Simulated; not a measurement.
NiBi, 4 atoms in the cell. It takes space group P6_3/mmc (No. 194, hexagonal). Conventional cell: a = 4.118 Å, b = 4.118 Å, c = 5.244 Å, α = 90.00°, β = 90.00°, γ = 120.00°. Around Bi (site symmetry -6m2) lie 6 Ni at 2.71 Å. Ni (site symmetry -3m) has 2 Ni at 2.62 Å and 6 Bi at 2.71 Å as nearest neighbours. The cell comes from a database or a generator and needn't be the stable form of this composition.

| Property | Result |
| --- | --- |
| Program | unnamed code |
| Task | relaxation of cell and atoms |
| Functional | BLYP |
| Potentials or basis | built-in PAW |
| Cutoff | 420 eV (not typed: the program's choice for these potentials) |
| k mesh | 8 × 8 × 5 |
| Occupations | fermi-dirac, width 0.05 eV |
| Spin | collinear spin, ferromagnetic start |
| Starting moments | [0.0, 0.0, 1.0, 1.0] μB |

Potentials or basis: built-in PAW.

The run is started by

```sh
$ dft run input.yaml --threads 2 --pin off --max-ram 5632MiB --backend cpu --events-out ev --progress --plain --runs-dir out
```

Hardware: 2 threads of Arm Neoverse V1, on a shared host.

Q: Estimate the wall time of this run.

A: Run time: 49 s on 2 threads of Arm Neoverse V1, on a shared host, peak memory 0.5 GiB. Counts: scf iterations 56, plane waves 1657, k points 30, bands 41, ion steps 5.
